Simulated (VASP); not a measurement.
Wanted: the native input for a VASP 6.6.1 run.

```
Task                   : single point
Functional             : PBE
Potentials or basis    : VASP PAW PBE potentials, release 64 (Co, O)
Cutoff                 : 520 eV
k mesh                 : 11 × 11 × 6
Occupations            : fermi-dirac, width 0.05 eV
Spin                   : collinear spin, ferromagnetic start
Starting moments       : [2.0, 0.0, 0.0] μB
Further INCAR settings : ALGO = Normal; EDIFF = 1e-07; NBANDS = 22
```

The structure of CoO2 lies in POSCAR:

```
CoO2
1.0
    2.8208000000      0.0000000000      0.0000000000
   -1.4104000000      2.4428844590      0.0000000000
    0.0000000000      0.0000000000      4.2403000000
Co O
1 2
Direct
    0.0025440000      0.0126950000      0.0099150000
    0.6664340000      0.3252760000      0.7930120000
    0.3731440000      0.6732140000      0.2062710000
```

The cell isn't the ideal one: atoms moved at random, drawn with an rms of 0.05 Å.

These files were run (other wordings do the same):

INCAR

```
SYSTEM = CoO2
ALGO = Normal
EDIFF = 1E-7
ENCUT = 520
GGA = PE
ISIF = 2
ISMEAR = -1
ISPIN = 2
LASPH = .TRUE.
LCHARG = .TRUE.
LELF = .TRUE.
LMAXMIX = 4
LORBIT = 11
LREAL = .FALSE.
LVHAR = .TRUE.
LWAVE = .FALSE.
MAGMOM = 2 0 0
NBANDS = 22
NELM = 120
PREC = Accurate
SIGMA = 0.05
```

KPOINTS

```
k-points
0
G
  11 11 6
  0 0 0
```

Potentials or basis: VASP PAW PBE potentials, release 64 (Co, O).

Command:

```console
$ cat potpaw_PBE.64/Co/POTCAR potpaw_PBE.64/O/POTCAR > POTCAR
$ mpirun -np 1 vasp_std > vasp.out
```

It gave:

| Item | Value |
| --- | --- |
| Pressure | 11.2 GPa |
| Largest force | 2.217 eV/Å |
| Band gap on the k mesh | none (metal or under the smearing width) |
| Net moment | 0.75 μB per cell |
| Site moments | Co +0.55; O +0.06, +0.11 μB |
| Valence electrons inside the program's atomic spheres | Co 8.58; O 4.95, 4.98 |

Caveat: a cell with one magnetic atom can't hold antiferromagnetic order, which such compounds often take; semilocal functionals often make such compounds metallic where correlation or magnetic order opens a gap, which also shifts bond lengths.

It took 4.6 min on 1 thread of Intel(R) Xeon(R) Platinum 8488C (Sapphire Rapids) (shared host), peak memory 0.43 GiB.
